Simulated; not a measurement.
# LaNiC2 (Amm2): single point with PBE

Aim: the single point of LaNiC2 with PBE.

All numbers are computed with an electronic-structure code; they aren't measurements. Logs are shortened: lines on timing, memory, paths and dates and some standing lists are left out, and cuts for length are marked.

### Step 1. Starting point

The structure is orthorhombic, space group Amm2 (No. 38). Conventional cell: a = 3.997 Å, b = 4.539 Å, c = 6.119 Å, α = 90.00°, β = 90.00°, γ = 90.00°. La (site symmetry mm2) has 8 C at 2.80 to 2.83 Å and 6 Ni at 3.10 to 3.11 Å as nearest neighbours. Ni (site symmetry mm2) has 4 C at 1.97 to 2.02 Å as nearest neighbours. Around C (site symmetry m) lie 1 C at 1.36 Å.

The cell is a database's computed one.

### Step 2. Single point, PBE, collinear spin, ferromagnetic start

The input, input.yaml:

```yaml
crystal:
  lattice:
    - [3.99680262, 0.0, 0.0]
    - [0.0, 2.26940313, 3.0597332]
    - [0.0, -2.26940313, 3.0597332]
  atoms:
    - { symbol: La, position: [0.0, 0.00053969, 0.00053969] }
    - { symbol: Ni, position: [0.5, 0.61157844, 0.61157844], spin: 2.5 }
    - { symbol: C, position: [0.5, 0.15180245, 0.45107842] }
    - { symbol: C, position: [0.5, 0.45107842, 0.15180245] }
hamiltonian:
  xc: pbe
  pseudopotentials: { kind: paw }
magnetization:
  spin_polarized: true
kpoints:
  mp_grid: { grid: [7, 7, 7] }
scf:
  occupations: { method: fermi_dirac, width: 0.05 }
output:
  forces: true
  stress: true
  eigenvalues: true
```

Potentials or basis: built-in PAW.

Started as:

```
> dft run input.yaml --threads 2 --pin off --max-ram 5120MiB --backend cpu --events-out ev --progress --plain --runs-dir out
```

What it wrote:

```text
Warning: where an SCF of this run starts from atoms to list the orders of its open shells, Ni (site 1, from 0) starts with 2.00 μB on its 3d shell, in the place of the 2.50 μB that the deck gives it: its open shells can hold no more by Hund's first rule. To start from spheres of the given moment, type scf.initial_density.shell_occupations: []
Warning: RAYON_NUM_THREADS=2 ignored (pool sized by the plan → 2); use --threads N
Engine: dft, aarch64-unknown-linux-gnu
Pseudopotentials: kind: paw
Pseudopotential: La, paw, valence charge 11, recommended cutoff 420 eV (normal), La.paw
Pseudopotential: Ni, paw, valence charge 18, recommended cutoff 420 eV (normal), Ni.paw
Pseudopotential: C, paw, valence charge 4, recommended cutoff 420 eV (normal), C.paw
Functional definition: PBE
  parameter kappa = 0.804
  parameter beta = 0.06672455060314922
  exchange = pbe_x(kappa = kappa, mu = beta*pi^2/3)
  correlation = pbe_c(beta = beta)
Crystal: 4 atoms, lattice volume = 55.506 Å³
Basis set: ecut = 420 eV, 1109 PW (Γ), exchange–correlation on 54×54×54 points (8 copies of the dense FFT grid, shifted against one another)
Bands: 24, of which v1, the nominal top of the filled ones, is band 19 counted from 1 (18 counted from 0)
Symmetry: 4 space group operations
Space group: Amm2 (ITA 38), of the structure as read, at distance tolerance 3.8e-5 Å
Magnetic group: BNS 38.187 (UNI 285), of the structure as read, at distance tolerance 3.8e-5 Å
k-points: 64 of 343 (time reversal used)
Non-local potential: La, projectors of the file, l = 0: 3, l = 1: 2, l = 2: 2, l = 3: 3
Non-local potential: Ni, projectors of the file, l = 0: 3, l = 1: 2, l = 2: 3, l = 3: 1
Non-local potential: C, projectors of the file, l = 0: 2, l = 1: 2, l = 2: 1
PAW form: soft (Blöchl's): semilocal exchange-correlation on the pseudo side does not see the compensation charge
PAW one-centre angular grid: La, 590 points (default); XC on 64 Gauss nodes
PAW one-centre angular grid: Ni, 590 points (default); XC on 64 Gauss nodes
PAW one-centre angular grid: C, 110 points (default); XC on 64 Gauss nodes
Initial density: superposition of atomic densities (chi_scale 0.1, normalization cell, long waves kept (reshape's long-wave potential 0.00 eV rms))
Starting moments: Σ|m| = 2.5 μB on 1 of 4 sites
Initial wavefunctions: pseudopotential atomic-orbital guess
Functional: x = pbe(κ = 0.804, μ = 0.2195149727645171), c = pbe(β = 0.06672455060314922)
SCF iter   1: F=—  HF=-12595.008827 eV  |F-HF|=—  |Δ(HF+E_count)|=         —  Δρ=1.64e-1 (↑1.64e-1 ↓3.42e-2)  dr2=1.29e1  dr2_m=3.51e0  M=0.441 μB ∫|m|=0.817 μB  β_m=0.30  ethr=3.10e-3  ⟨swp⟩=4.4  Hψ=11236  notcnv=0
Mixer restart at iter 1: flushing history
preconditioner: auto → Kerker (q_TF=auto, 2.550 Å⁻¹)  [metal: Δε(μ)=0.008 eV  Ē_g=8.962 eV  σ=0.050 eV  W_gap=0.04  n_scr=16 (ndim 8)  ℏωp=25.9 eV  f_vac=0.000  D(μ)=2.12/eV (n_scr^D=20)]
spin=Collinear: Kerker preconditioning applied to the charge; magnetization (m = ρ↑ − ρ↓) channel mixes plain (no charge-response kernel on spin).
SCF iter   2: F=—  HF=-12591.201838 eV  |F-HF|=—  |Δ(HF+E_count)|=    3.81e0  Δρ=1.10e-1 (↑6.33e-2 ↓1.10e-1)  dr2=1.20e0  dr2_m=3.54e0  M=0.196 μB ∫|m|=0.341 μB  β_m=0.36  ethr=3.10e-3  ⟨swp⟩=3.4  Hψ=8339  notcnv=0
SCF iter   3: F=—  HF=-12591.980895 eV  |F-HF|=—  |Δ(HF+E_count)|=   7.79e-1  Δρ=6.04e-2 (↑6.04e-2 ↓5.89e-2)  dr2=3.15e-1  dr2_m=1.71e0  M=0.154 μB ∫|m|=0.286 μB  β_m=0.29  ethr=3.10e-3  ⟨swp⟩=2.2  Hψ=7018  notcnv=0  defer=37
SCF iter   4: F=—  HF=-12592.376762 eV  |F-HF|=—  |Δ(HF+E_count)|=   3.96e-1  Δρ=4.35e-2 (↑2.07e-2 ↓4.35e-2)  dr2=3.44e-1  dr2_m=4.93e-1  M=0.072 μB ∫|m|=0.151 μB  β_m=0.57  ethr=8.50e-4  ⟨swp⟩=2.3  Hψ=4724  notcnv=0  defer=37
SCF iter   5: F=—  HF=-12592.730289 eV  |F-HF|=—  |Δ(HF+E_count)|=   3.54e-1  Δρ=6.65e-3 (↑6.65e-3 ↓5.64e-3)  dr2=2.61e-2  dr2_m=1.58e-2  M=0.014 μB ∫|m|=0.044 μB  β_m=0.78  ethr=8.50e-4  ⟨swp⟩=3.6  Hψ=6385  notcnv=0  defer=38
SCF iter   6: F=—  HF=-12592.710965 eV  |F-HF|=—  |Δ(HF+E_count)|=   1.93e-2  Δρ=6.39e-3 (↑3.65e-3 ↓6.39e-3)  dr2=3.44e-2  dr2_m=1.15e-3  M=-0.002 μB ∫|m|=0.007 μB  β_m=0.89  ethr=7.06e-5  ⟨swp⟩=2.3  Hψ=5539  notcnv=0  defer=39
SCF iter   7: F=—  HF=-12592.725376 eV  |F-HF|=—  |Δ(HF+E_count)|=   1.44e-2  Δρ=1.91e-3 (↑4.79e-4 ↓1.91e-3)  dr2=1.62e-3  dr2_m=5.19e-4  M=-0.000 μB ∫|m|=0.007 μB  β_m=0.94  ethr=7.06e-5  ⟨swp⟩=2.1  Hψ=4657  notcnv=0  defer=39
SCF iter   8: F=—  HF=-12592.725839 eV  |F-HF|=—  |Δ(HF+E_count)|=   4.63e-4  Δρ=8.47e-4 (↑8.47e-4 ↓2.00e-4)  dr2=4.07e-4  dr2_m=9.44e-5  M=0.001 μB ∫|m|=0.004 μB  β_m=0.97  ethr=4.37e-6  ⟨swp⟩=2.1  Hψ=4851  notcnv=0  defer=36
SCF iter   9: F=—  HF=-12592.725844 eV  |F-HF|=—  |Δ(HF+E_count)|=   5.06e-6  Δρ=1.67e-4 (↑1.46e-4 ↓1.67e-4)  dr2=1.67e-5  dr2_m=1.01e-5  M=0.001 μB ∫|m|=0.001 μB  β_m=0.92  ethr=1.10e-6  ⟨swp⟩=2.1  Hψ=4364  notcnv=0  defer=36
SCF iter  10: F=—  HF=-12592.725826 eV  |F-HF|=—  |Δ(HF+E_count)|=   1.80e-5  Δρ=5.97e-5 (↑5.97e-5 ↓2.74e-5)  dr2=3.32e-6  dr2_m=3.52e-7  M=0.000 μB ∫|m|=0.000 μB  β_m=0.96  ethr=4.52e-8  ⟨swp⟩=2.1  Hψ=4980  notcnv=0  defer=36
SCF iter  11: F=—  HF=-12592.725827 eV  |F-HF|=—  |Δ(HF+E_count)|=   2.93e-7  Δρ=1.34e-5 (↑1.34e-5 ↓1.17e-5)  dr2=2.56e-7  dr2_m=3.85e-9  M=0.000 μB ∫|m|=0.000 μB  β_m=0.98  ethr=8.98e-9  ⟨swp⟩=2.1  Hψ=4678  notcnv=0  defer=36
SCF iter  12: F=—  HF=-12592.725827 eV  |F-HF|=—  |Δ(HF+E_count)|=   3.70e-8  Δρ=1.85e-5 (↑1.85e-5 ↓1.77e-5)  dr2=5.46e-7  dr2_m=3.14e-10  M=0.000 μB ∫|m|=0.000 μB  β_m=0.98  ethr=6.93e-10  ⟨swp⟩=2.0  Hψ=5401  notcnv=0  defer=36
SCF iter  13: F=—  HF=-12592.725827 eV  |F-HF|=—  |Δ(HF+E_count)|=   3.72e-8  Δρ=1.24e-6 (↑1.24e-6 ↓9.53e-7)  dr2=3.33e-9  dr2_m=9.58e-11  M=0.000 μB ∫|m|=0.000 μB  β_m=0.99  ethr=6.93e-10  ⟨swp⟩=2.0  Hψ=4039  notcnv=0  defer=36
SCF iter  14: F=-12592.725827 eV  HF=-12592.725827 eV  |F-HF|=2.56e-9  |Δ(HF+E_count)|=  8.00e-10  Δρ=1.28e-6 (↑1.15e-6 ↓1.28e-6)  dr2=2.85e-9  dr2_m=4.90e-12  M=0.000 μB ∫|m|=0.000 μB  ethr=9.01e-12  ⟨swp⟩=3.7  Hψ=10299  notcnv=0
SCF 1 converged in 14 iterations: F = -12592.725827 eV  dr2 = 2.85e-9
the search or the solves at the SCF's close seem to have found levels that the self-consistency loop had missed (the run counts 1). By its estimate they hold under 1e-12 electrons; where the run keeps them, the occupations were computed again with them
WARN: the starting moments were not kept: the SCF closed with an absolute magnetisation of 7.0e-6 μB, where they sum to 2.5 μB in size (1 site). That is at most 0.1 of that sum. Measured as dr2_m measures the in/out step, that magnetisation stands 6.6e-12 eV from none, at or under the dr2_threshold of 1.0e-7 eV: it is no larger than a step whose dr2_m would equal this threshold. The system may hold no moment; this SCF shows only that its start led to no more than that. To try another start: raise the starting moments (crystal.atoms[].spin, magnetization.per_species, magnetization.initial_magnetization, or on a non-collinear deck that types none of these the spinor_matrix: blocks that start its atoms; where the total moment is fixed, keep their sum and leave initial_magnetization as it is; typed ones take the place of any that the run laid by itself, positive ones on a crystal's lanthanoids without a Hubbard term where scf.initial_density.shell_occupations: [] is typed) or, if the notice of its spin-set hold's release reads "site moments contracting" or "site moments show no strong build", lengthen the hold (scf.mixing.spin_hold: { on: { confirm: 4 } }). Each may lead to a state that holds a moment. A second SCF, from the converged charge density, with the starting moments and any scf.initial_density.shell_occupations laid on it anew, would have followed, and was not run: the deck does not ask for one (magnetization.retry_lost_moments is false, the default). To let it run, set magnetization.retry_lost_moments: true and run the deck again, where that key's refused combinations let it; where memory then withholds it, that run's warning says so.
SCF converged after 14 iterations
Magnetization: 0.0000 μB (18.5000 up, 18.5000 down)
Absolute magnetization: 0.0000 μB (∫|ρ↑−ρ↓|, with the PAW one-centre terms)
Spin contamination: 0.0000 ħ² per cell (⟨S²⟩ above its minimum at these occupations)
Per-site moments (μB) at R_I (Å): [(1.2106300434628162e-6, 1.1554026693572625), (1.1231820272026893e-6, 0.8123968862961206), (9.189882509860898e-8, 0.5603217040177236), (9.18988251672199e-8, 0.5603217040177236)]
Free energy (F): -12592.725827 eV
Harris-Foulkes:  -12592.725827 eV  (|F-HF|=2.56e-9)
Internal energy: -12592.708041 eV  (E = F + TS)
E sigma→0 (E₀):  -12592.716934 eV
Entropy (-TS):   -0.017785 eV (-4.446 meV/atom)
Fermi energy:    13.797736 eV
--- Per-component energies (eV) ---
  E_band       = -346.514933
  E_kinetic    = 652.825902
  E_local      = -5275.720191  (includes V_loc(G=0)·N_el)
  E_nonlocal   = 783.143852
  E_hartree    = 2234.653615
  E_xc         = -321.416003
  E_vxc        = -377.583023  (∫ρ·V_xc dr)
  E_paw        = -7242.471424  (= ΣΔE_a)
  E_vpaw       = -598.484519  (= ΣTr[D̂ρ^β])
  E_aug_tail   = 0.000490  (compensation charges beyond the density's cutoff)
  E_ewald      = -3423.724282
  E_smearing   = -0.017785  (= −TS)
  E_closure    = -0.000000  (closes the sum)
  Σ components = -12592.725827   (vs F -12592.725827, Δ=0.00e0)
--- Forces (eV/Å), atoms counted from 1 ---
  atom   1  La     0.00000000     0.00000000    -0.01986938
  atom   2  Ni     0.00000000     0.00000000     0.04068025
  atom   3  C      0.00000000    -0.11578016    -0.01040935
  atom   4  C      0.00000000     0.11578016    -0.01040935
  max |Σ_I F_I| component: 7.83e-6 eV/Å
--- Stress (GPa, compression-positive) ---
        0.702358       0.000000       0.000000
        0.000000       2.554994       0.000000
        0.000000       0.000000       1.405214
  P = ⅓ Tr σ = 1.5542 GPa (15.542 kbar)
--- Band table (eV; the first three rows and the last of 128) ---
  k-point 0 ↑: bands = ["-90.0592", "-50.5741", "-50.5633", "-50.2297", "-18.6973", "-2.4561", "-2.3322", "-2.2358", "-1.4187", "5.9073", "7.5856", "8.8183", "9.9281", "10.5611", "11.2065", "11.5358", "12.1058", "12.7948", "14.1270", "14.2867", "14.6816", "15.7800", "16.1638", "16.2641"]
  k-point 1 ↑: bands = ["-90.0592", "-50.5741", "-50.5633", "-50.2297", "-18.6840", "-2.6554", "-2.4303", "-2.2124", "-1.1871", "5.7361", "7.6649", "9.0544", "9.6854", "10.7144", "11.2457", "11.5376", "11.7320", "12.5910", "14.1214", "14.6629", "14.7233", "15.8470", "16.1685", "16.1729"]
  k-point 2 ↑: bands = ["-90.0592", "-50.5742", "-50.5635", "-50.2297", "-18.6538", "-3.1396", "-2.3712", "-2.1986", "-0.8521", "5.3938", "7.9218", "9.1979", "9.3850", "10.9671", "11.0557", "11.2927", "11.6037", "12.4420", "14.0407", "14.6765", "15.3016", "15.9523", "16.1650", "16.1930"]
  k-point 63 ↓: bands = ["-90.0592", "-50.5743", "-50.5638", "-50.2298", "-18.5392", "-2.9626", "-2.8486", "-2.5922", "-1.1348", "5.5694", "7.2339", "8.9260", "9.3854", "10.5968", "11.1163", "11.6201", "11.7323", "12.2635", "13.7168", "15.4410", "15.9608", "16.0310", "16.0568", "16.1178"]
```

Wall time 18 s (2 threads of Arm Neoverse V2, shared host); peak memory 0.49 GiB.

What came out:

| Quantity | Value |
| --- | --- |
| Free energy | -12592.7258 eV |
| Pressure | 1.6 GPa |
| Largest force | 0.116 eV/Å |
| Band gap on the k mesh | none (metal or under the smearing width) |
| Net moment | 0.00 μB per cell |
| Absolute moment | 0.00 μB per cell |

Forces in eV/Å, atoms in the order of the input:
```
La   0.000  0.000 -0.020
Ni   0.000  0.000  0.041
C    0.000 -0.116 -0.010
C    0.000  0.116 -0.010
```

Levels at points of the mesh, in eV from the Fermi level:
Spin up:
| k point | band 14 | band 15 | band 16 | band 17 | band 18 | band 19 | band 20 | band 21 | band 22 | band 23 |
| --- | --- | --- | --- | --- | --- | --- | --- | --- | --- | --- |
| (0.00, 0.00, 0.00) | -3.24 | -2.59 | -2.26 | -1.69 | -1.00 | 0.33 | 0.49 | 0.88 | 1.98 | 2.37 |
Spin down:
```csv
k point,band 16,band 17,band 18,band 19,band 20,band 21
"(0.00, 0.00, 0.00)",-2.26,-1.69,-1.00,0.33,0.49,0.88
```

Caveat: the starting moments collapsed, and a magnetic state may lie lower; the starting moments weren't kept.
